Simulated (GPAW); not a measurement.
Runs of GPAW 26.7.0 on SiO2. The structure is trigonal, space group P3_221 (No. 154). Conventional cell: a = 4.917 Å, b = 4.917 Å, c = 5.432 Å, α = 90.00°, β = 90.00°, γ = 120.00°. Around Si (site symmetry 2) lie 4 O at 1.61 to 1.62 Å. Around O (site symmetry 1) lie 2 Si at 1.61 to 1.62 Å. The cell comes from a database or a generator and needn't be the stable form of this composition.

```tsv
task	level	potentials or basis	band path	band points	mesh quality	gap on the mesh (eV)	pressure (GPa)	V0 of scaled cells (Å³/atom)	B0 (GPa)	largest force (eV/Å)
band structure	PBEsol	PAW data sets generated in the run's folder for this functional, pw	GMKGALHA,LM,KH	80	not flagged	5.90	6.2	-	-	0.43
equation of state	PBEsol	PAW data sets generated in the run's folder for this functional, pw	-	-	coarse	-	-	13.04	188	-
equation of state	LDA	the program's PAW data sets (release 1.2.1) made for this functional, pw	-	-	coarse	-	-	(a)	199	-
band structure	LDA	the program's PAW data sets (release 1.2.1) made for this functional, pw	GMKGALHA,LM,KH	80	not flagged	5.78	1.9	-	-	(b)
```

Alike in all rows: no spin polarisation; cell as given; k mesh 4 × 4 × 4; cutoff (eV) 800; smearing fermi-dirac 0.05 eV.

Problem. Fill in the values left out.

Solution. (a) 12.76; (b) 0.21.

Caveats: some runs use coarse meshes; the cell was scaled at fixed shape and fractional positions, which overstates the stiffness of a crystal with free parameters, most of all of layers and chains (some runs).

Runs at the PBE level aren't shown here.

Wall times with 9 atoms in the input: LDA band structure, 6.8 min; PBEsol band structure, 7.7 min; LDA equation of state, 12 min; PBEsol equation of state, 13 min. They ran on one thread of Arm Neoverse V2. This isn't a like-for-like benchmark. The hosts were shared with other jobs.
